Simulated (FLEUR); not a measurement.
# SiO2 (P3_221) in FLEUR: single point with PBE

Aim: the single point of SiO2 with PBE.

Everything below comes from runs of FLEUR MaX-R8.1 (later development tree). Logs are shortened: lines on timing, memory, paths and dates and some standing lists are left out, and cuts for length are marked.

## 1. The crystal as given

Symmetry: P3_221, No. 154, trigonal system. The conventional cell has a = 4.917 Å, b = 4.917 Å, c = 5.432 Å, α = 90.00°, β = 90.00°, γ = 120.00°. Si (site symmetry 2) has 4 O at 1.61 to 1.62 Å as nearest neighbours. Around O (site symmetry 1) lie 2 Si at 1.61 to 1.62 Å.

The cell comes from a database or a generator and needn't be the stable form of this composition.

## 2. Single point, PBE

Contents of inp.xml:

```xml
<?xml version="1.0" encoding="UTF-8" standalone="no"?>
<fleurInput fleurInputVersion="0.39">
   <comment>
      SiO2                                                                                                
   </comment>
   <calculationSetup>
      <cutoffs Kmax="6.3" Gmax="19.5" GmaxXC="19.5" numbands="0"/>
      <scfLoop itmax="60" minDistance="0.00001" maxIterBroyd="15" imix="Anderson" alpha="0.05" precondParam="0.0" spinf="2.0" sdNocoIR="T"/>
      <coreElectrons ctail="T" frcor="F" kcrel="0" coretail_lmax="0"/>
      <xcFunctional name="pbe" relativisticCorrections="F"/>
      <magnetism jspins="1"/>
      <soc l_soc="F" theta="0.0" phi="0.0" spav="F"/>
      <expertModes spex="0" secvar="F"/>
      <geometryOptimization l_f="T" forcealpha="1.0" forcemix="BFGS" epsdisp="0.0005" epsforce="0.0002"/>
      <ldaU l_linMix="F" mixParam="0.05" spinf="1.0"/>
   </calculationSetup>
   <cell>
      <bzIntegration valenceElectrons="72.0" mode="hist" fermiSmearingEnergy="0.00183747">
         <kPointListSelection listName="default-1"/>
         <!-- k-points included here -->
         <xi:include xmlns:xi="http://www.w3.org/2001/XInclude" href="kpts.xml"> </xi:include>
      </bzIntegration>
      <!-- symmetry operations included here -->
      <xi:include xmlns:xi="http://www.w3.org/2001/XInclude" href="sym.xml"> </xi:include>
      <bulkLattice scale="1.0">
         <bravaisMatrix>
            <row-1>    9.2909477317498759     0.0000000000000000     0.0000000000000000</row-1>
            <row-2>   -4.6454738658749379     8.0461967609606990     0.0000000000000000</row-2>
            <row-3>    0.0000000000000000     0.0000000000000000    10.2642841341509783</row-3>
[... 22 lines left out ...]
         <electronConfig flipSpins="F">
            <coreConfig>(1s1/2)</coreConfig>
            <valenceConfig>(2s1/2) (2p1/2) (2p3/2)</valenceConfig>
            <stateOccupation state="(2p1/2)" spinUp="0.666667" spinDown="0.666667"/>
            <stateOccupation state="(2p3/2)" spinUp="1.333333" spinDown="1.333333"/>
         </electronConfig>
         <energyParameters s="2" p="2" d="3" f="4"/>
         <lo type="SCLO" l="0" n="2" eDeriv="2"/>
         <lo type="SCLO" l="1" n="2" eDeriv="2"/>
         <lo type="SCLO" l="2" n="3" eDeriv="2"/>
      </species>
   </atomSpecies>
   <atomGroups>
      <atomGroup species="Silicon (Si)">
         <relPos label="                   1">.4687982300 .0000000000 -1.000/3.000</relPos>
         <relPos label="                   2">-.4687982300 -.4687982300 .0000000000</relPos>
         <relPos label="                   3">.0000000000 .4687982300 1.000/3.000</relPos>
         <force calculate="T" relaxXYZ="TTT"/>
      </atomGroup>
      <atomGroup species="Oxygen (O)">
         <relPos label="                   4">-.2685602100 .1445383600 .4521804000</relPos>
         <relPos label="                   5">-.1445383600 -.4130985700 .1188470667</relPos>
         <relPos label="                   6">.4130985700 .2685602100 -.2144862667</relPos>
         <relPos label="                   7">.2685602100 .4130985700 .2144862667</relPos>
         <relPos label="                   8">-.4130985700 -.1445383600 -.1188470667</relPos>
         <relPos label="                   9">.1445383600 -.2685602100 -.4521804000</relPos>
         <force calculate="T" relaxXYZ="TTT"/>
      </atomGroup>
   </atomGroups>
   <output dos="F" band="F" slice="F">
      <checks vchk="F" cdinf="F"/>
      <bandDOS minEnergy="-.5*Htr" maxEnergy="0.5*Htr" sigma="0.015" storeEVData="T"/>
      <vacuumDOS vacdos="F" integ="F" star="F" nstars="0" locx1="0.0" locy1="0.0" locx2="0.0" locy2="0.0" nstm="0" tworkf="0.0"/>
      <unfoldingBand unfoldBand="F" supercellX="1" supercellY="1" supercellZ="1"/>
      <plotting iplot="0" polar="F">
         <plot TwoD="T" vec1="  1.0  0.0  0.0" vec2="  0.0  1.0  0.0" vec3="  0.0  0.0  1.0" zero="  0.0  0.0  0.0" file="plot"/>
      </plotting>
      <chargeDensitySlicing numkpt="0" minEigenval="0.0" maxEigenval="0.0" nnne="0" pallst="F"/>
      <specialOutput eonly="F"/>
      <moessbauerParams electricFieldGradient="T" isomerShift="T" coreHyperfine="T" valenceHyperfine="T"/>
      <magneticCircularDichroism mcd="F" energyLo="-10.0" energyUp="0.0"/>
   </output>
  <!-- We include the file relax.xml here to enable relaxations (see documentation) -->
  <xi:include xmlns:xi="http://www.w3.org/2001/XInclude" href="relax.xml"> <xi:fallback/> </xi:include>
</fleurInput>
```

Contents of crystal.txt:

```
SiO2
&input cartesian=F /
4.9165578074  0.0000000000  0.0000000000
-2.4582789037  4.2578639604  0.0000000000
0.0000000000  0.0000000000  5.4316252501
1.8897261246
1.0 1.0 1.0

9
14 0.4687982300  0.0000000000  0.6666666667
14 0.5312017700  0.5312017700  0.0000000000
14 0.0000000000  0.4687982300  0.3333333333
8 0.7314397900  0.1445383600  0.4521804000
8 0.8554616400  0.5869014300  0.1188470667
8 0.4130985700  0.2685602100  0.7855137333
8 0.2685602100  0.4130985700  0.2144862667
8 0.5869014300  0.8554616400  0.8811529333
8 0.1445383600  0.7314397900  0.5478196000

&kpt div1=6 div2=6 div3=5 gamma=T /
```

Potentials or basis: all-electron, FLAPW.

Command:

```sh
$ inpgen -f crystal.txt -profile fastHighL
$ # inp.xml edited to the form shown
$ mpirun -n 4 fleur_MPI -pe_per_kpt 1
```

The log of the run:

```text
Welcome to FLEUR        (www.flapw.de)
      MaX-Release 8.1          (www.max-centre.eu)

 ========== k-point set info ==========
 Selected k-point list: default-1
 k-point list type: mesh
 6 x 6 x 5
 Number of k points: 27

 ------------Calculation Setup---------------------------
 Number of MPI-tasks      :            4
 Number of PE/node        :            4
 Number of OMP-threads    :            1
 Using exactly            1  PE per kpt
 k-points in parallel     :            4
 Using exactly            1  PE per kpt
 Using exactly            1  PE per kpt
 pe's per k-point         :            1
 No of k-point loops      :            6
 Info/Warning             : your k-point parallelism is not fully load-balanced
 Using exactly            1  PE per kpt
 Eigenvalue solver        :       lapack
 Number of basis functions:         3530
 Approximate size of matrices (H+S) per k-point:         0.371 GB
 --------------------------------------------------------
 Iteration:     1   Distance:      27.39387689 me/bohr^3
 Iteration:     2   Distance:      23.95163829 me/bohr^3
 Iteration:     3   Distance:       8.28770678 me/bohr^3
 Iteration:     4   Distance:       4.79523239 me/bohr^3
 Iteration:     5   Distance:       0.84733427 me/bohr^3
 Iteration:     6   Distance:       0.83540622 me/bohr^3
 Iteration:     7   Distance:       0.19159708 me/bohr^3
 Iteration:     8   Distance:       0.02398344 me/bohr^3
 Iteration:     9   Distance:       0.02352414 me/bohr^3
 Iteration:    10   Distance:       0.00619882 me/bohr^3
 Iteration:    11   Distance:       0.00467273 me/bohr^3
 Iteration:    12   Distance:       0.00080370 me/bohr^3
 Iteration:    13   Distance:       0.00011768 me/bohr^3
 Iteration:    14   Distance:       0.00005368 me/bohr^3
 Iteration:    15   Distance:       0.00001050 me/bohr^3
 Iteration:    16   Distance:       0.00000987 me/bohr^3

 Reset of history

 ********************************************************************
 Run finished successfully
 Stop message:
   Structural relaxation: new displacements generated
 ********************************************************************
```

It took 63 min on 4 MPI ranks of Arm Neoverse V2, shared host.

Results:

| Property | Result |
| --- | --- |
| Free energy | -35977.1498 eV |
| Largest force | 0.284 eV/Å |
| Band gap on the k mesh | 5.96 eV, indirect (least direct gap 6.26 eV) |
| Valence electrons inside the program's atomic spheres | Si 8.66; O 4.18 (radii Si 1.48, O 1.28 bohr) |

Forces on the atoms (eV/Å):
```
Si   0.051  0.000  0.000
Si  -0.026 -0.044  0.000
Si  -0.026  0.044  0.000
O    0.134 -0.205 -0.144
O    0.110  0.218 -0.144
O   -0.244 -0.014 -0.144
O    0.110 -0.218  0.144
O    0.134  0.205  0.144
O   -0.244  0.014  0.144
```

Levels at points of the mesh, in eV from the valence-band top:
| k point | band 34 | band 35 | band 36 | band 37 | band 38 | band 39 |
| --- | --- | --- | --- | --- | --- | --- |
| (0.00, 0.00, 0.00) | -0.68 | -0.30 | -0.30 | 5.96 | 9.29 | 9.29 |
| (0.00, 0.50, 0.00) | -0.76 | -0.27 | -0.03 | 8.22 | 8.96 | 9.65 |

Core levels (eV from the Fermi level):
| atom | levels |
| --- | --- |
| 1 Si | 1s1/2 -1778.5 |
| 2 Si | 1s1/2 -1778.5 |
| 3 Si | 1s1/2 -1778.5 |
| 4 O | 1s1/2 -503.4 |
| 5 O | 1s1/2 -503.4 |
| 6 O | 1s1/2 -503.4 |

Caveat: an odd mesh through Γ misses points on the zone boundary, where band edges often lie.
